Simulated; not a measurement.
The following input was run with an electronic-structure code.

```yaml
crystal:
  lattice:
    - [3.4077187548, 0.0, 0.0]
    - [0.0, 3.4077187548, 0.0]
    - [0.0, 0.0, 3.2125588998]
  atoms:
    - { symbol: Zr, position: [0.5, 0.5, 0.5] }
    - { symbol: Cu, position: [0.0, 0.0, 0.0] }
basis:
  ecutwfc: 420
kpoints:
  mp_grid: { grid: [12, 12, 12] }
hamiltonian:
  xc: pbe
scf:
  occupations: { method: gaussian, width: 0.1 }
output:
  forces: true
  stress: true
  eigenvalues: true
```

It can be run as
```bash
dft run input.yaml --threads 1 --pin off --backend cpu --events-out ev --progress --plain --runs-dir out  # memory cap (--max-ram) not shown
```

These are results of DFT PBE, scalar-relativistic, plane waves, PAW, not measurements.

From the run's log, abridged:

```
Pseudopotentials: kind: paw
Pseudopotential: Zr, paw, valence charge 12, recommended cutoff 420 eV (normal)
Pseudopotential: Cu, paw, valence charge 19, recommended cutoff 420 eV (normal)
Functional definition: PBE
Crystal: 2 atoms, lattice volume = 37.306 Å³
Basis set: ecut = 420 eV, 727 PW (Γ), exchange–correlation on 48×48×48 points (8 copies of the dense FFT grid, shifted against one another)
Bands: 20, of which v1, the nominal top of the filled ones, is band 16 counted from 1 (15 counted from 0)
Symmetry: 16 space group operations
Space group: P4/mmm (ITA 123), of the structure as read, at distance tolerance 3.3e-5 Å
k-points: 196 of 1728
Initial density: superposition of atomic densities (neutral atoms: chi_scale 0, normalization atom), corrected by the library's trained network
Initial wavefunctions: pseudopotential atomic-orbital guess
Functional: x = pbe(κ = 0.804, μ = 0.21951497), c = pbe(β = 0.06672455)
SCF iter   1: F=—  HF=-10809.199046 eV  |F-HF|=—  |Δ(HF+E_count)|=         —  Δρ=1.96e-3  dr2=1.07e-3  ethr=1.77e-3  ⟨swp⟩=4.2  Hψ=14974  notcnv=0
SCF iter   2: F=—  HF=-10809.199225 eV  |F-HF|=—  |Δ(HF+E_count)|=   1.79e-4  Δρ=1.13e-3  dr2=4.71e-4  ethr=3.46e-6  ⟨swp⟩=2.0  Hψ=7729  notcnv=0
SCF iter   3: F=—  HF=-10809.199238 eV  |F-HF|=—  |Δ(HF+E_count)|=   1.32e-5  Δρ=6.43e-4  dr2=8.93e-5  ethr=1.52e-6  ⟨swp⟩=2.2  Hψ=4983  notcnv=0
SCF iter   4: F=—  HF=-10809.199223 eV  |F-HF|=—  |Δ(HF+E_count)|=   1.47e-5  Δρ=1.00e-4  dr2=2.76e-6  ethr=2.88e-7  ⟨swp⟩=2.0  Hψ=5255  notcnv=0
SCF iter   5: F=—  HF=-10809.199223 eV  |F-HF|=—  |Δ(HF+E_count)|=   1.10e-7  Δρ=3.10e-5  dr2=2.28e-7  ethr=8.90e-9  ⟨swp⟩=2.5  Hψ=6019  notcnv=0
SCF iter   6: F=-10809.199223 eV  HF=-10809.199223 eV  |F-HF|=4.30e-8  |Δ(HF+E_count)|=   1.18e-8  Δρ=1.07e-5  dr2=3.95e-8  ethr=3.23e-10  ⟨swp⟩=4.2  Hψ=13104  notcnv=0
SCF 1 converged in 6 iterations: F = -10809.199223 eV  dr2 = 3.95e-8
SCF converged after 6 iterations
Free energy (F): -10809.199223 eV
Harris-Foulkes:  -10809.199223 eV  (|F-HF|=4.30e-8)
Internal energy: -10809.181168 eV  (E = F + TS)
E sigma→0 (E₀):  -10809.190196 eV
Entropy (-TS):   -0.018055 eV (-9.028 meV/atom)
Fermi energy:    13.882677 eV
--- Per-component energies (eV) ---
  E_band       = -516.628121
  E_kinetic    = 629.681991
  E_local      = -5551.491778  (includes V_loc(G=0)·N_el)
  E_nonlocal   = 465.659405
  E_hartree    = 2385.567969
  E_xc         = -250.261271
  E_vxc        = -305.168136  (∫ρ·V_xc dr)
  E_paw        = -4613.646243  (= ΣΔE_a)
  E_vpaw       = -526.462474  (= ΣTr[D̂ρ^β])
  E_aug_tail   = 0.000289  (compensation charges beyond the density's cutoff)
  E_ewald      = -3874.691528
  E_smearing   = -0.018055  (= −TS)
--- Forces (eV/Å), atoms counted from 1 ---
  atom   1  Zr     0.00000000     0.00000000     0.00000000
  atom   2  Cu     0.00000000     0.00000000     0.00000000
--- Stress (GPa, compression-positive) ---
       -7.139110       0.000000       0.000000
        0.000000      -7.139110       0.000000
        0.000000       0.000000      -5.615489
  P = ⅓ Tr σ = -6.6312 GPa (-66.312 kbar)
--- Band table (eV; the first three rows and the last of 196) ---
  k-point 0: bands = ["-98.8620", "-56.2233", "-56.2233", "-56.2128", "-35.1497", "-13.0299", "-13.0299", "-12.8916", "6.9724", "10.0862", "10.1552", "11.0040", "11.1216", "11.1216", "13.6554", "13.8945", "17.2954", "17.6068", "17.6068", "19.9096"]
  k-point 1: bands = ["-98.8620", "-56.2233", "-56.2233", "-56.2130", "-35.1466", "-13.0268", "-13.0268", "-12.9271", "7.1009", "10.1241", "10.2065", "11.0143", "11.1117", "11.1117", "13.7213", "13.8771", "17.1729", "17.1729", "17.2896", "20.4265"]
  k-point 2: bands = ["-98.8620", "-56.2233", "-56.2233", "-56.2136", "-35.1383", "-13.0232", "-13.0181", "-13.0181", "7.4742", "10.2317", "10.3396", "11.0429", "11.0853", "11.0853", "13.8262", "13.8608", "16.3912", "16.3912", "17.2733", "19.7367"]
  k-point 195: bands = ["-98.8618", "-56.2242", "-56.2242", "-56.2155", "-35.0614", "-13.3207", "-13.2296", "-13.2296", "10.7438", "10.7438", "10.8042", "11.4297", "11.4988", "11.6746", "11.6746", "11.8885", "16.2735", "18.4643", "18.9214", "20.3779"]
```

Self-consistency was reached.

Time and hardware: the PBE single point behind this (2 atoms in its input) took 5.3 s of wall time on one thread (processor not recorded). The program was a development build.
